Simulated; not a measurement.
**Two inputs for Y2Be2SiO7**

Cell: a COD entry.

Space group P-42_1m (No. 113); a = 7.2810, c = 4.7550 Å.

| site | Wyckoff | site symmetry | x | y | z |
| --- | --- | --- | --- | --- | --- |
| Y | 4e | ..m | 0.8407 | 0.3407 | 0.5072 |
| Be | 4e | ..m | 0.6372 | 0.1372 | 0.9616 |
| Si | 2a | -4.. | 0.0000 | 0.0000 | 0.0000 |
| O11 | 4e | ..m | 0.6416 | 0.1416 | 0.2928 |
| O15 | 8f | 1 | 0.9183 | 0.8379 | 0.2005 |
| O23 | 2c | 2.mm | 0.0000 | 0.5000 | 0.1824 |

One atom of each set is listed.

Reference run. Computed with an electronic-structure code: DFT, PBE, plane waves and PAW, scalar-relativistic, 420 eV cutoff, Γ-centred 3×3×5 k-points, Fermi–Dirac smearing 0.02 eV.

(1) The input is changed as follows: `kpoints.mp_grid.shift`: not typed → [0.5, 0.5, 0.5]; `total_charge`: not typed → 1; `hamiltonian.hubbard`: not typed → {sites: [{species: Y, l: d, u_eff: 2.0}], double_counting: amf}. What happens to V_zz (10²¹ V/m²) and η?

Results:

(1) 

| site | V_zz reference | η reference | V_zz changed | η changed |
| --- | --- | --- | --- | --- |
| Y | -12.29 | 0.15 | -10.93 | 0.13 |
| Be | -0.46 | 0.60 | -0.42 | 0.60 |
| Si | 0.12 | 0.00 | 0.11 | 0.00 |
| O11 | 1.28 | 0.30 | -1.70 | 0.86 |
| O15 | 4.08 | 0.34 | 3.63 | 0.05 |
| O23 | -0.68 | 0.76 | -0.76 | 0.46 |

The largest change of V_zz along a kept axis is on Y, from -12.29 to -10.93. In per cent, |V_zz| changes by -11 on Y, -11 on O (all sites that start above 2). Where |V_zz| stays above 0.1 and the axes keep their order, η moves most on O15, from 0.34 to 0.05. On O11, O23 the largest principal value lies along another axis in the second run, so the two V_zz can't be compared directly. The changed cell holds a charge of +1 on a uniform background, so it isn't the neutral crystal. It has an odd number of electrons and no spin polarisation, so the extra carrier is shared by both spins and spread out, where a real one carries spin and can localise. At these positions the changed run has forces up to 0.4 eV/Å, so its atoms aren't at their own equilibrium. The gap no longer holds the Fermi energy in the changed run, so its gradients also hang on the k-mesh and the smearing. SCF iterations: 8 and 12. New warnings: filled band counts differ across k points.

On the reference run: The largest force is 0.3 eV/Å, so the atoms aren't at the calculated equilibrium and relaxing them would move these values. Without spin–orbit coupling (the program notes it for Y) the gradients can shift by some per cent, and by up to a factor of two, as the program warns.

Cost: of two timed runs behind this (inputs of 24 atoms), the shorter needed 16 s of wall time and the longer 22 s, on one thread of Intel Xeon 6975P-C (Granite Rapids). Launch command: `dft run input.yaml --threads 1 --pin off --max-ram 2560MiB --backend cpu --events-out ev --progress --plain --runs-dir out`. The hosts were shared, so the times are rough. The program was a development build.
